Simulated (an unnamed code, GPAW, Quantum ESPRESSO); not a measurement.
**One calculation of NiPt, 3 ways**

```xyz
2
Lattice="2.7099 0.0000 0.0000 0.0000 2.7099 0.0000 0.0000 0.0000 3.5783" Properties=species:S:1:pos:R:3 pbc="T T T"
Pt    0.0000    0.0000    0.0000
Ni    1.3550    1.3550    1.7892
```

The cell comes from a database or a generator and needn't be the stable form of this composition.

Alike in all runs: task band structure; functional PBEsol; k mesh 10 × 10 × 8; occupations fermi-dirac, width 0.05 eV; collinear spin, ferromagnetic start; no spin-orbit coupling. Pressure is positive in compression and, in plane waves, holds the error of the finite cutoff.

| program and potentials | plane-wave cutoff (eV) | notes | pressure (GPa) | net moment per atom (μB) |
| --- | --- | --- | --- | --- |
| Quantum ESPRESSO, GBRV 1.5 PBEsol | 612 | 17 valence electrons an atom on average | -5.93 | 0.57 |
| unnamed code, all-electron LAPW, scalar-relativistic | - | - | -5.39 | 0.55 |
| GPAW, PAW data sets generated for this functional | 600 | 16 valence electrons an atom on average; this data set often lies off other programs | -4.24 | 0.55 |

The pressure spans -5.93 (Quantum ESPRESSO, GBRV 1.5 PBEsol) to -4.24 GPa (GPAW, PAW data sets generated for this functional), with all-electron results at -5.39. The net moment per atom spans 0.55 (unnamed code, all-electron LAPW, scalar-relativistic) to 0.57 μB (Quantum ESPRESSO, GBRV 1.5 PBEsol), with all-electron results at 0.55. The state is the one that the start led to, which needn't be the lowest.

Differences between rows come from potentials, basis sets and numerical settings, since the functional is the same but for its coding. Runs on potential files found faulty are left out.

Wall-clock times with 2 atoms in the input: PBEsol band structure in the unnamed code, 2.5 min on 2 threads of Intel Xeon at 2.5 GHz (Skylake/Cascade Lake). The times give a sense of scale. The hosts were shared with other jobs. The unnamed code was a development build. The version of Quantum ESPRESSO was 7.5.
